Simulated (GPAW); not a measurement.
# KF (Carobbiite) (Fm-3m) in GPAW: settings compared

One crystal, KF (Carobbiite), is run at these levels: r2SCAN, TB-mBJ; tasks: equation of state, single point.

Everything below comes from runs of GPAW 26.7.0. Logs are shortened: lines on timing, memory, paths and dates and some standing lists are left out, and cuts for length are marked. The log counts tension as positive stress, the text compression.

## Step 1: The structure

It takes space group Fm-3m (No. 225, cubic). The conventional cell has a = 5.344 Å, b = 5.344 Å, c = 5.344 Å, α = 90.00°, β = 90.00°, γ = 90.00°. K (site symmetry m-3m) has 6 F at 2.67 Å as nearest neighbours. F (site symmetry m-3m) is surrounded by 6 K at 2.67 Å.

## Step 2: Equation of state, r2SCAN

run.py

```python
from ase import Atoms
from ase.eos import EquationOfState
from ase.io import Trajectory
from ase.units import GPa
from gpaw import GPAW, PW

atoms = Atoms(['K', 'F'],
              cell=[[0.0, 2.67185, 2.67185],
                    [2.67185, 0.0, 2.67185],
                    [2.67185, 2.67185, 0.0]],
              scaled_positions=[[0.0, 0.0, 0.0],
                                [0.5, 0.5, 0.5]],
              pbc=True)

traj = Trajectory('eos.traj', 'w')
volumes, energies = [], []
for x in [0.94, 0.96, 0.98, 1.0, 1.02, 1.04, 1.06]:
    a = atoms.copy()
    a.set_cell(atoms.cell * x**(1 / 3), scale_atoms=True)
    calc = GPAW(mode=PW(800),
                xc='MGGA_X_R2SCAN+MGGA_C_R2SCAN',
                kpts={'size': (9, 9, 9), 'gamma': True},
                occupations={'name': 'fermi-dirac', 'width': 0.05},
                nbands=16,
                convergence={'density': 1e-05, 'energy': 1e-05},
                maxiter=150,
                txt=f'eos-{x:.2f}.txt')
    a.calc = calc
    energies.append(a.get_potential_energy(force_consistent=True))
    volumes.append(a.get_volume())
    p = -a.get_stress()[:3].mean() / GPa
    calc.write(f'eos-{x:.2f}.gpw')
    traj.write(a)
    print(f'{x:.2f} {volumes[-1]:10.4f} A^3 {energies[-1]:14.6f} eV {p:9.3f} GPa', flush=True)

v0, e0, B = EquationOfState(volumes, energies, eos='birchmurnaghan').fit()
print(f'V0 = {v0:.4f} A^3, E0 = {e0:.6f} eV, B0 = {B / GPa:.2f} GPa')
```

Potentials or basis: GPAW PAW data sets (gpaw-data 1.2.1), pw.

Started as:

```console
$ OMP_NUM_THREADS=1 python run.py
```

Output:

```text
__  _  _
 | _ |_)|_||  |
 |__||  | ||/\| - 26.7.0

Input parameters:
  mode=PW(ecut=800.0),
  convergence={'density': 1e-05, 'energy': 1e-05},
  kpts=MonkhorstPack(size=(9, 9, 9), gamma=True),
  maxiter=150,
  nbands=16,
  occupations=Occupations(name='fermi-dirac', width=0.05),
  xc=XC(name='MGGA_X_R2SCAN+MGGA_C_R2SCAN')

Diagonalizing LCAO Hamiltonian
Converting LCAO to pw mode

               F

       K

Atoms  # Å, Bohr magnetons
|   | symbol |        x |        y |        z |    initial magnetic moments |
|---|--------|----------|----------|----------|-----------------------------|
| 0 |      K | 0.000000 | 0.000000 | 0.000000 | ( 0.0000,  0.0000,  0.0000) |
| 1 |      F | 2.617307 | 2.617307 | 2.617307 | ( 0.0000,  0.0000,  0.0000) |

Unit cell  # Å
| periodic |        x |        y |        z |  lengths |    angles |
|----------|----------|----------|----------|----------|-----------|
|      yes | 0.000000 | 2.617307 | 2.617307 | 3.701431 | 60.000000 |
|      yes | 2.617307 | 0.000000 | 2.617307 | 3.701431 | 60.000000 |
|      yes | 2.617307 | 2.617307 | 0.000000 | 3.701431 | 60.000000 |

Number of symmetries: 48
Symmetry operations  # r_c * U_cc + t_c -> r_c
|    | kind |            matrix            |
|----|------|------------------------------|
|  0 |  σ   |  1, 0, 0,  1, 0,-1,  1,-1, 0 |
|  1 |  C2  |  1, 0, 0,  1,-1, 0,  1, 0,-1 |
|  2 |  E   |  1, 0, 0,  0, 1, 0,  0, 0, 1 |
|  3 |  σ   |  1, 0, 0,  0, 0, 1,  0, 1, 0 |
|  4 |  C4  |  1, 0,-1,  1, 0, 0,  1,-1, 0 |
|  5 |  S6  |  1, 0,-1,  1,-1, 0,  1, 0, 0 |
|  6 |  σ   |  1, 0,-1,  0, 1,-1,  0, 0,-1 |
|  7 |  C3  |  1, 0,-1,  0, 0,-1,  0, 1,-1 |
|  8 |  S6  |  1,-1, 0,  1, 0, 0,  1, 0,-1 |
|  9 |  C4  |  1,-1, 0,  1, 0,-1,  1, 0, 0 |
| 10 |  C3  |  1,-1, 0,  0,-1, 1,  0,-1, 0 |
| 11 |  σ   |  1,-1, 0,  0,-1, 0,  0,-1, 1 |
| 12 |  σ   |  0, 1, 0,  1, 0, 0,  0, 0, 1 |
| 13 |  C4  |  0, 1, 0,  0, 1,-1, -1, 1, 0 |
| 14 |  C3  |  0, 1, 0,  0, 0, 1,  1, 0, 0 |
| 15 |  S6  |  0, 1, 0, -1, 1, 0,  0, 1,-1 |
| 16 |  C2  |  0, 1,-1,  1, 0,-1,  0, 0,-1 |
| 17 |  σ   |  0, 1,-1,  0, 1, 0, -1, 1, 0 |
| 18 |  S4  |  0, 1,-1,  0, 0,-1,  1, 0,-1 |
| 19 |  C4  |  0, 1,-1, -1, 1, 0,  0, 1, 0 |
| 20 |  C3  |  0, 0, 1,  1, 0, 0,  0, 1, 0 |
| 21 |  σ   |  0, 0, 1,  0, 1, 0,  1, 0, 0 |
| 22 |  S6  |  0, 0, 1,  0,-1, 1, -1, 0, 1 |
| 23 |  C4  |  0, 0, 1, -1, 0, 1,  0,-1, 1 |
| 24 |  S4  |  0, 0,-1,  1, 0,-1,  0, 1,-1 |
| 25 |  C3  |  0, 0,-1,  0, 1,-1,  1, 0,-1 |
| 26 |  C2  |  0, 0,-1,  0,-1, 0, -1, 0, 0 |
| 27 |  S6  |  0, 0,-1, -1, 0, 0,  0,-1, 0 |
| 28 |  S4  |  0,-1, 1,  1,-1, 0,  0,-1, 0 |
| 29 |  C4  |  0,-1, 1,  0, 0, 1, -1, 0, 1 |
| 30 |  C2  |  0,-1, 1,  0,-1, 0,  1,-1, 0 |
| 31 |  σ   |  0,-1, 1, -1, 0, 1,  0, 0, 1 |
| 32 |  C3  |  0,-1, 0,  1,-1, 0,  0,-1, 1 |
| 33 |  S6  |  0,-1, 0,  0, 0,-1, -1, 0, 0 |
| 34 |  S4  |  0,-1, 0,  0,-1, 1,  1,-1, 0 |
| 35 |  C2  |  0,-1, 0, -1, 0, 0,  0, 0,-1 |
| 36 |  C2  | -1, 1, 0,  0, 1, 0,  0, 1,-1 |
| 37 |  S6  | -1, 1, 0,  0, 1,-1,  0, 1, 0 |
| 38 |  S4  | -1, 1, 0, -1, 0, 1, -1, 0, 0 |
| 39 |  C3  | -1, 1, 0, -1, 0, 0, -1, 0, 1 |
| 40 |  S6  | -1, 0, 1,  0, 0, 1,  0,-1, 1 |
| 41 |  C2  | -1, 0, 1,  0,-1, 1,  0, 0, 1 |
| 42 |  C3  | -1, 0, 1, -1, 1, 0, -1, 0, 0 |
| 43 |  S4  | -1, 0, 1, -1, 0, 0, -1, 1, 0 |
| 44 |  C2  | -1, 0, 0,  0, 0,-1,  0,-1, 0 |
| 45 |  i   | -1, 0, 0,  0,-1, 0,  0, 0,-1 |
| 46 |  σ   | -1, 0, 0, -1, 1, 0, -1, 0, 1 |
| 47 |  C2  | -1, 0, 0, -1, 0, 1, -1, 1, 0 |

BZ-sampling:
  Number of BZ points: 729
  Number of IBZ points: 35

  Monkhorst-Pack size: [9, 9, 9]
  Monkhorst-Pack shift: [0, 0, 0]

K-points  # in reciprocal-cell coordinates
|     |                                coordinates |     weight |
|-----|--------------------------------------------|------------|
|   0 | (  0.00000000,   0.00000000,   0.00000000) | 0.00137174 |
|   1 | (  0.11111111,   0.11111111,   0.00000000) | 0.00823045 |
|   2 | (  0.11111111,   0.11111111,   0.11111111) | 0.01097394 |
|   3 | (  0.22222222,   0.11111111,   0.11111111) | 0.01646091 |
|   4 | (  0.22222222,   0.22222222,   0.00000000) | 0.00823045 |
|   5 | (  0.22222222,   0.22222222,   0.11111111) | 0.03292181 |
|   6 | (  0.22222222,   0.22222222,   0.22222222) | 0.01097394 |
|   7 | (  0.33333333,   0.22222222,   0.11111111) | 0.03292181 |
|   8 | (  0.33333333,   0.22222222,   0.22222222) | 0.03292181 |
|   9 | (  0.33333333,   0.33333333,  -0.33333333) | 0.01646091 |
| ... |                                            |            |
|  34 | (  0.44444444,   0.44444444,   0.44444444) | 0.01097394 |

Plane wave coefficients: 1863
Cutoff: 800.0 eV

Spin-components: 1 (collinear spins)
Bands:           16
Projectors:      10
Spin-degeneracy: 2
Datatype:        complex128

Parallelization:
  kpt:    1
  domain: 1
  band:   1

Density:
  Valence electrons: 16.0
  Components: 1
  Grid points: [25 25 25]
  Charge: 0.0  # |e|

Potential:
  Grid points: [25 25 25]

species:
  K:
    name:    Potassium
    Z:       19.0
    valence: 9
    core:    10
    charge:  0.0  # [|e|]
    compensation charges:
      type: gauss
      rc: 0.35  # [Å]
      lmax: 2
    cutoffs:
      filter: 1.91  # [Å]
      core: 1.27  # [Å]
    projectors
    | kind |    occ | energy [eV] | rcut [Å] |
    |------|--------|-------------|----------|
    |   3s |  2.000 |     -35.338 |    1.122 |
    |   4s |  1.000 |      -2.319 |    1.122 |
    |   3p |  6.000 |     -18.813 |    1.106 |
    |    p |        |       8.398 |    1.106 |
    |    d |        |       0.000 |    0.937 |

    Using partial waves for K as LCAO basis

  F:
    name:    Fluorine
    Z:       9.0
    valence: 7
    core:    2
    charge:  0.0  # [|e|]
    compensation charges:
      type: gauss
      rc: 0.20  # [Å]
      lmax: 2
    cutoffs:
      filter: 1.14  # [Å]
      core: 0.74  # [Å]
    projectors
    | kind |    occ | energy [eV] | rcut [Å] |
    |------|--------|-------------|----------|
    |   2s |  2.000 |     -29.898 |    0.635 |
    |   2p |  5.000 |     -11.110 |    0.635 |
    |    s |        |      -2.687 |    0.635 |
    |    p |        |      16.102 |    0.635 |
    |    d |        |       0.000 |    0.635 |

    Using partial waves for F as LCAO basis

Reference energy: -19096.334004  # eV

eigensolver:
  PPCG
  Converge bands: occupied
  niter=2

density mixing:
  MSR1-Mixer
  Pratt-step length: 0.05
  Maximum mixing coefficient: 0.75
  Old densities: 10
  SVD Regularization: 0.005
  Good broyden scale: 1.0
  Trust region scale: 1.0
  Backstep threshold: 4.0
  History deletion threshold: 6.0
  Fourier metric: weight=20.0, sigma=0.015

occupation numbers:
  Fermi-Dirac:
    width: 0.0500  # eV

poisson solver:
  ecut: 6400.0  # eV

xc functional:
  name: MGGA_X_R2SCAN+MGGA_C_R2SCAN with 2 nearest neighbor stencil

convergence criteria:
[... 6 lines left out ...]
|iter     | |      energy | eigst |  dens |
|---------|-|-------------|-------|-------|
|iter:   1| |  -22.170093 | +0.31 |       |
|iter:   2| |  -15.465147 | -1.62 | -1.17 |
|iter:   3| |  -20.230117 | +0.49 | -1.18 |
|iter:   4| |  -15.045564 | +0.67 | -0.69 |
|iter:   5| |  -14.849972 | -1.93 | -1.58 |
|iter:   6| |  -14.851569 | -3.08 | -2.17 |
|iter:   7| |  -14.851630 | -4.46 | -2.71 |
|iter:   8| |  -14.851580c| -4.27 | -3.04 |
|iter:   9| |  -14.851579c| -7.01 | -4.03 |
|iter:  10| |  -14.851579c| -7.12 | -4.51 |
|iter:  11| |  -14.851579c| -7.72c| -5.26c|

Converged in 11 steps
Energy contributions relative to reference atoms: (reference = -19096.334004)

Energy contributions:
  Kinetic:           4.266526
  Coulomb:          -2.020864
  Zero:             -0.728563
  External:          0.000000
  Xc:              -16.368678
  Entropy:          -0.000000
  Spinorbit:         0.000000
  ----------------------------
  Free energy:     -14.851579
  Extrapolated:    -14.851579

dipole moment: (-19.087122, -19.087122, -19.087122)  # |e|*Ang

Fermi level: 5.479
Eigenvalues  # (at kpt = [0.000, 0.000, 0.000])
| band index |      eig [eV] | occ [0-2] |
|------------|---------------|-----------|
|          0 |       -27.455 |     2.000 |
|          1 |       -20.402 |     2.000 |
|          2 |        -9.917 |     2.000 |
|          3 |        -9.917 |     2.000 |
|          4 |        -9.917 |     2.000 |
|          5 |        -0.575 |     2.000 |
[... 8 lines left out ...]
|         14 |        17.007 |     0.000 |
|         15 |        25.711 |     0.000 |

Gap: 7.178 eV
Transition (v -> c):
  (s=0, k=0, n=7, [0.00, 0.00, 0.00]) -> (s=0, k=0, n=8, [0.00, 0.00, 0.00])
No difference between direct/indirect transitions

Stress tensor  # eV/Ang^3
|         x |         y |         z |
|-----------|-----------|-----------|
| -0.005248 |  0.000000 |  0.000000 |
|  0.000000 | -0.005248 |  0.000000 |
|  0.000000 |  0.000000 | -0.005248 |

# Writing to eos-0.94.gpw (mode='')
```

Run time: 6.5 min. Hardware: 1 thread of Arm Neoverse V2, shared host; peak memory 0.57 GiB.

Results:

```yaml
Equilibrium_volume: "18.82 Å³/atom (rough: see the caveat)"
Bulk_modulus: 35 GPa (rough)
```

Energy against volume, from the lowest point:
| volume (Å³/atom) | energy (meV/atom) |
| --- | --- |
| 17.929 | 4.90 |
| 18.311 | 1.48 |
| 18.692 | 0.00 |
| 19.074 | 0.28 |
| 19.455 | 2.23 |
| 19.837 | 5.48 |
| 20.218 | 10.16 |

Caveat: the PAW data sets were made with another functional, which shifts forces and pressure a little.

## Step 3: Single point, TB-mBJ

run.py

```python
from ase import Atoms
from ase.dft.bandgap import bandgap
from ase.io import write
from gpaw import GPAW, PW

atoms = Atoms(['K', 'F'],
              cell=[[0.0, 2.67185, 2.67185],
                    [2.67185, 0.0, 2.67185],
                    [2.67185, 2.67185, 0.0]],
              scaled_positions=[[0.0, 0.0, 0.0],
                                [0.5, 0.5, 0.5]],
              pbc=True)

calc = GPAW(mode=PW(800),
            xc='TB09',
            kpts={'size': (10, 10, 10), 'gamma': True},
            occupations={'name': 'fermi-dirac', 'width': 0.05},
            nbands=16,
            convergence={'density': 1e-05, 'energy': 1e-05},
            eigensolver='cg',
            maxiter=150,
            txt='gpaw.txt')
atoms.calc = calc
energy = atoms.get_potential_energy()
calc.write('gs.gpw')
write('result.traj', atoms)
print('Fermi level:', round(calc.get_fermi_level(), 4), 'eV')
print(f'Gap: {bandgap(calc)[0]:.4f} eV, direct: {bandgap(calc, direct=True)[0]:.4f} eV')
```

Potentials or basis: GPAW PAW data sets for LDA (gpaw-data 1.2.1), pw.

Started as:

```console
$ OMP_NUM_THREADS=1 python run.py
```

gpaw.txt:

```text
___ ___ ___ _ _ _
 |   |   |_  | | | |
 | | | | | . | | | |
 |__ |  _|___|_____|  26.7.0
 |___|_|

Input parameters:
  convergence: {density: 1e-05,
                energy: 1e-05}
  eigensolver: cg
  kpts: {gamma: True,
         size: (10, 10, 10)}
  maxiter: 150
  mode: {ecut: 800.0,
         name: pw}
  nbands: 16
  occupations: {name: fermi-dirac,
                width: 0.05}
  xc: TB09

System changes: positions, numbers, cell, pbc, initial_charges, initial_magmoms

Initialize ...

species:
  K:
    name:    Potassium
    Z:       19.0
    valence: 9
    core:    10
    charge:  0.0  # [|e|]
    compensation charges:
      type: gauss
      rc: 0.35  # [Å]
      lmax: 2
    cutoffs:
      filter: 1.91  # [Å]
      core: 1.27  # [Å]
    projectors
    | kind |    occ | energy [eV] | rcut [Å] |
    |------|--------|-------------|----------|
    |   3s |  2.000 |     -35.177 |    1.122 |
    |   4s |  1.000 |      -2.428 |    1.122 |
    |   3p |  6.000 |     -18.839 |    1.106 |
[... 167 lines left out ...]
iter:   5  1133.310353   -0.22  -1.42
iter:   6  1134.498410   -0.56  -1.76
iter:   7  1135.646842   -0.65  -2.08
iter:   8  1136.089537   -0.82  -2.16
iter:   9  1137.726776   -0.63  -2.06
iter:  10  1137.086322   -0.85  -2.00
iter:  11  1137.128906   -1.65  -2.29
[... 17 lines left out ...]
iter:  29  1136.042184   -6.19  -4.95
iter:  30  1136.053947   -5.63  -4.87
iter:  31  1136.047586   -5.85  -4.79
iter:  32  1136.055273   -6.32  -4.72
iter:  33  1136.052104   -6.40  -4.76
iter:  34  1136.058203   -6.54  -5.08c
iter:  35  1136.054345   -6.57  -5.00c
iter:  36  1136.054770   -6.75  -5.25c
iter:  37  1136.054225   -7.70c -5.21c
iter:  38  1136.054002   -7.55c -5.49c
iter:  39  1136.053589   -8.95c -5.46c
iter:  40  1136.053299   -8.29c -5.78c
iter:  41  1136.052799   -8.26c -6.04c
iter:  42  1136.053159   -8.18c -6.31c
iter:  43  1136.053105   -8.43c -6.23c
iter:  44  1136.053126c  -8.67c -6.14c

Converged after 44 iterations.

Dipole moment: (0.000000, 0.000000, 0.000000) |e|*Ang

Energy contributions relative to reference atoms: (reference = -19039.628778)

Kinetic:        +19.236596
Potential:       -7.747716
External:        +0.000000
XC:            +1126.827042
Entropy (-ST):   -0.000000
Local:           -2.262797
SIC:             +0.000000
--------------------------
Free energy:   +1136.053126
Extrapolated:  +1136.053126

Showing only first 2 kpts
 Kpt  Band  Eigenvalues  Occupancy
  0     6      1.67457    2.00000
  0     7      1.67507    2.00000
  0     8     11.89627    0.00000
  0     9     13.84412    0.00000

  1     6      1.66497    2.00000
  1     7      1.66530    2.00000
  1     8     12.20461    0.00000
  1     9     13.69633    0.00000

Fermi level: 2.90556

Gap: 10.221 eV
Transition (v -> c):
  (s=0, k=0, n=7, [0.00, 0.00, 0.00]) -> (s=0, k=0, n=8, [0.00, 0.00, 0.00])
No difference between direct/indirect transitions
Writing to gs.gpw (mode='')
```

stdout:

```text
Fermi level: 2.9056 eV
Gap: 10.2212 eV, direct: 10.2212 eV
```

Wall time 81 s (1 thread of Arm Neoverse V2, shared host); peak memory 0.24 GiB.

Results:

```
Band gap on the k mesh : 10.22 eV, direct
```

Caveat: a model potential gives levels but no total energy; the PAW data sets were made with another functional, which shifts forces and pressure a little. A k mesh can miss the band edges.
